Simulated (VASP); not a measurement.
A run of VASP 6.6.1 is set up as follows.

The input POSCAR:

```
SiC
1.0
    0.0000000000      2.1790000000      2.1790000000
    2.1790000000      0.0000000000      2.1790000000
    2.1790000000      2.1790000000      0.0000000000
Si C
1 1
Direct
    0.0000000000      0.0000000000      0.0000000000
    0.7500000000      0.7500000000      0.7500000000
```

Contents of INCAR.step1:

```
SYSTEM = SiC
ALGO = Normal ; EDIFF = 1E-5
ENCUT = 520 ; GGA = PE
ISIF = 2 ; ISMEAR = 0
KPAR = 4 ; LASPH = .TRUE.
LCHARG = .FALSE. ; LREAL = .FALSE.
LWAVE = .TRUE. ; NELM = 100
PREC = Accurate ; SIGMA = 0.02
```

INCAR.step2

```
SYSTEM = SiC
AEXX = 0.25 ; ALGO = Normal
EDIFF = 1E-6 ; ENCUT = 520
GGA = PE ; HFRCUT = -1
ISIF = 2 ; ISMEAR = 0
ISTART = 1 ; KPAR = 4
LASPH = .TRUE. ; LCHARG = .FALSE.
LHFCALC = .TRUE. ; LREAL = .FALSE.
LWAVE = .FALSE. ; NELM = 100
PREC = Accurate ; PRECFOCK = Fast
SIGMA = 0.02
```

The input KPOINTS:

```
k-points
0
G
  8 8 8
  0 0 0
```

The input KPOINTS_OPT:

```
path GXWKGLUWLK,UX
10
line-mode
reciprocal
 0.0000000000  0.0000000000  0.0000000000  G
 0.5000000000  0.0000000000  0.5000000000  X

 0.5000000000  0.0000000000  0.5000000000  X
 0.5000000000  0.2500000000  0.7500000000  W

 0.5000000000  0.2500000000  0.7500000000  W
 0.3750000000  0.3750000000  0.7500000000  K

 0.3750000000  0.3750000000  0.7500000000  K
 0.0000000000  0.0000000000  0.0000000000  G

 0.0000000000  0.0000000000  0.0000000000  G
 0.5000000000  0.5000000000  0.5000000000  L

 0.5000000000  0.5000000000  0.5000000000  L
 0.6250000000  0.2500000000  0.6250000000  U

 0.6250000000  0.2500000000  0.6250000000  U
 0.5000000000  0.2500000000  0.7500000000  W

 0.5000000000  0.2500000000  0.7500000000  W
 0.5000000000  0.5000000000  0.5000000000  L

 0.5000000000  0.5000000000  0.5000000000  L
 0.3750000000  0.3750000000  0.7500000000  K

 0.6250000000  0.2500000000  0.6250000000  U
 0.5000000000  0.0000000000  0.5000000000  X
```

Potentials or basis: VASP PAW PBE potentials, release 64 (Si, C).

Run with:

```console
$ cat potpaw_PBE.64/Si/POTCAR potpaw_PBE.64/C/POTCAR > POTCAR
$ cp INCAR.step1 INCAR
$ mpirun -np 4 vasp_std > vasp.out
$ cp INCAR.step2 INCAR
$ mpirun -np 4 vasp_std > vasp.out
```

Question: Estimate the pressure.

Answer: -2.0 GPa.

Question: Predict the band gap on the k mesh.

Answer: 2.95 eV, indirect (least direct gap 6.47 eV).

Levels at the corners of the path, in eV from the valence-band top:
```tsv
point	band 1	band 2	band 3	band 4	band 5	band 6	band 7	band 8
Γ	-17.04	0.00	0.00	0.00	8.28	9.33	9.33	9.33
X	-11.63	-8.59	-3.51	-3.51	2.95	6.11	16.72	16.83
X	-11.63	-8.59	-3.51	-3.51	2.95	6.11	16.72	16.74
W	-11.38	-7.73	-5.49	-5.10	7.10	11.69	11.81	11.81
W	-11.38	-7.73	-5.49	-5.10	7.10	11.69	11.81	11.81
K	-11.63	-8.01	-6.08	-2.86	4.83	9.84	14.30	14.99
K	-11.63	-8.01	-6.08	-2.86	4.83	9.84	14.30	14.98
Γ	-17.04	0.00	0.00	0.00	8.28	9.33	9.33	9.33
Γ	-17.04	0.00	0.00	0.00	8.28	9.33	9.33	9.33
L	-13.19	-9.41	-1.16	-1.16	7.38	9.23	9.23	12.32
L	-13.19	-9.41	-1.16	-1.16	7.38	9.23	9.23	12.32
U	-11.63	-8.01	-6.08	-2.86	4.83	9.84	14.30	14.98
U	-11.63	-8.01	-6.08	-2.86	4.83	9.84	14.30	14.99
W	-11.38	-7.73	-5.49	-5.10	7.10	11.69	11.81	11.81
W	-11.38	-7.73	-5.49	-5.10	7.10	11.69	11.81	11.81
L	-13.19	-9.41	-1.16	-1.16	7.38	9.23	9.23	12.32
L	-13.19	-9.41	-1.16	-1.16	7.38	9.23	9.23	12.32
K	-11.63	-8.01	-6.08	-2.86	4.83	9.84	14.30	14.99
U	-11.63	-8.01	-6.08	-2.86	4.83	9.84	14.30	15.00
X	-11.63	-8.59	-3.51	-3.51	2.95	6.11	16.72	16.76
```

Caveat: the PAW data sets were made with another functional, which shifts forces and pressure a little.

**The experiment to reproduce.**

From “Insight into the structural, elastic and electronic properties of a new orthorhombic 6O-SiC polytype”, 2020, pmc:7200658, for a bulk crystal of SiC: band gap 2.4 eV (indirect).

Measured gap of SiC: 2.4 eV (indirect; quoted in “Insight into the structural, elastic and electronic properties of a new orthorhombic 6O-SiC polytype”, 2020, pmc:7200658). This calculation gives 2.95 eV (+0.55 eV). The value is that of PBE0, without temperature or zero-point motion.

The PBE0 band structure behind this (2 atoms in its input) took 4.7 min (wall time) on 4 MPI ranks of AMD EPYC 9R45 (Zen 5). The host was shared, so the time is rough.
